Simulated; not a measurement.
Relaxing VO

Level of theory: DFT PBE+U, scalar-relativistic, plane waves, PAW. Run with 420 eV cutoff, 8×8×6 k-mesh, Gaussian smearing of 0.02 eV, collinear spin, U_eff V 3.25 eV on d shells.

What was changed: biaxial strain in the a-b plane, c and atoms relaxed: -2.0 %.

With moments and this functional the run may sit in a state above the lowest one.

Input:

```yaml
crystal:
  lattice:
    - [2.1820928159, 2.1820928159, 0.0]
    - [-2.1820928159, 2.1820928159, 0.0]
    - [0.0, 0.0, 4.5066896524]
  atoms:
    - { symbol: V, position: [0.0, 0.0, 0.0], spin: 2.58 }
    - { symbol: V, position: [0.5, 0.5, 0.5], spin: 2.58 }
    - { symbol: O, position: [0.0, 0.0, 0.5] }
    - { symbol: O, position: [0.5, 0.5, 0.0] }
basis:
  ecutwfc: 420
kpoints:
  mp_grid: { grid: [8, 8, 6] }
hamiltonian:
  xc: pbe
  hubbard: { sites: [{ species: V, l: d, u_eff: 3.25 }] }
scf:
  occupations: { method: gaussian, width: 0.02 }
output:
  forces: true
  stress: true
  eigenvalues: true
  populations: true
magnetization:
  spin_polarized: true
relax:
  adjacent_minimum: "off"
  f_tol: 0.008
  max_steps: 40
  cell: { stress_tol: 0.015, fix: [a, b, gamma] }
```

F is the free energy. Steps run on the plane waves of an earlier cell, but the last one, and at times one on the way, on a freshly chosen basis, so a repeated geometry can differ a little in energy. The held parts of the cell keep their stress, so P needn't end at zero.

Steps:

```csv
step,F − F(1) (eV),largest force component (eV/Å),V (Å³/atom),P (GPa)
1,0.0000,0.000,10.729,5.22
2,-0.0008,0.000,10.708,5.54
3,-0.0011,0.000,10.692,5.80
4,-0.0006,0.000,10.692,5.78
5,-0.0006,0.000,10.691,5.79
6,-0.0005,0.000,10.691,5.79
```

Relaxed structure:

```yaml
crystal:
  lattice:
    - [2.18209, 2.18209, 0.00000]
    - [-2.18209, 2.18209, 0.00000]
    - [0.00000, 0.00000, 4.49051]
  atoms:
    - { symbol: V, position: [0.00000, 0.00000, 0.00000] }
    - { symbol: V, position: [0.50000, 0.50000, 0.50000] }
    - { symbol: O, position: [0.00000, 0.00000, 0.50000] }
    - { symbol: O, position: [0.50000, 0.50000, 0.00000] }
```

Symmetry: I4/mmm, No. 139, tetragonal system. The conventional cell has a = 3.086 Å, b = 3.086 Å, c = 4.491 Å, α = 90.00°, β = 90.00°, γ = 90.00°. V (site symmetry 4/mmm) is surrounded by 6 O at 2.18 to 2.25 Å. O (site symmetry 4/mmm) has 6 V at 2.18 to 2.25 Å as nearest neighbours.

The run converged. The run took about 30 core-seconds.